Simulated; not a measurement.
Crystal: SrMoO4.

```xyz
12
Lattice="-2.7013 2.7013 6.0206 2.7013 -2.7013 6.0206 2.7013 2.7013 -6.0206" Properties=species:S:1:pos:R:3 pbc="T T T"
Mo    0.0000    0.0000    6.0206
Mo    2.7013    0.0000    3.0103
Sr    0.0000    0.0000    0.0000
Sr    0.0000    2.7013    3.0103
O     3.4383    1.2523    3.9579
O     1.2523   -0.7370    6.9682
O     1.9643   -1.2523    3.9579
O     1.4490    3.4383    0.9476
O     1.9643    1.4490   -0.9476
O     1.4490    0.7370    2.0626
O     0.7370    1.2523    5.0729
O     3.9537   -0.7370    2.0626
```

```yaml
Program: an electronic-structure code
Task: single point
Functional: PBE
Potentials_or_basis: built-in PAW
Cutoff: "420 eV (not typed: the program's choice for these potentials)"
k_mesh: 7 × 7 × 7
Occupations: fermi-dirac, width 0.05 eV
Spin: no spin polarisation
```

On this cell: pressure 10.9 GPa; largest force 2.405 eV/Å; band gap on the k mesh 4.15 eV, direct.

The same run follows on a disturbed copy (atoms moved at random, drawn with an rms of 0.05 Å):

```xyz
12
Lattice="-2.7013 2.7013 6.0206 2.7013 -2.7013 6.0206 2.7013 2.7013 -6.0206" Properties=species:S:1:pos:R:3 pbc="T T T"
Mo   -0.0279   -0.0433    6.0042
Mo    2.6715    0.0031    2.9952
Sr    0.0087    0.0005    0.0360
Sr    0.0303    2.6612    3.0218
O     3.4429    1.2670    3.9282
O     1.2713   -0.7571    6.9351
O     1.9187   -1.2151    3.9695
O     1.3878    3.4440    0.9439
O     2.0119    1.4222   -0.9314
O     1.4604    0.7067    2.0045
O     0.7308    1.1960    5.0609
O     3.9573   -0.7702    2.0580
```

Question: What does the disturbed cell give?

Answer: The energy moves by +12.5 meV/atom; pressure 10.6 GPa; largest force 5.158 eV/Å; band gap on the k mesh 3.98 eV, direct.

Forces in eV/Å, atoms in the order of the input:
```
Mo   0.795  2.643  2.962
Mo   2.046 -0.653 -0.049
Sr  -0.217 -0.229 -0.190
Sr  -0.173  0.114 -0.237
O    0.522  1.318  1.055
O    1.159 -0.707  1.168
O   -0.751 -1.777  1.306
O   -0.553  0.051  0.467
O   -2.210 -3.686 -2.854
O   -2.237  1.425 -1.630
O    0.888  1.904 -1.525
O    0.731 -0.402 -0.472
```

Stress tensor (GPa, compression positive):
```
 9.42  2.23  2.55
 2.23 12.26  0.33
 2.55  0.33 10.09
```

Caveats: odd divisions of the mesh miss points on the zone boundary, where band edges often lie, so the gap on the mesh can be too wide; forces of over 1 eV/Å show positions far from the minimum, so gaps and moduli don't describe the material at rest (some runs).

A k mesh can miss the band edges.

Time and hardware: of two timed runs behind this (PBE single point; inputs of 12 atoms), the shorter took 6.5 s of wall time and the longer 43 s, on 4 threads of Arm Neoverse V2. Launch command: `dft run input.yaml --threads 4 --pin off --max-ram 11264MiB --backend cpu --events-out ev --progress --plain --runs-dir out`. The hosts were shared, and the program was a development build.
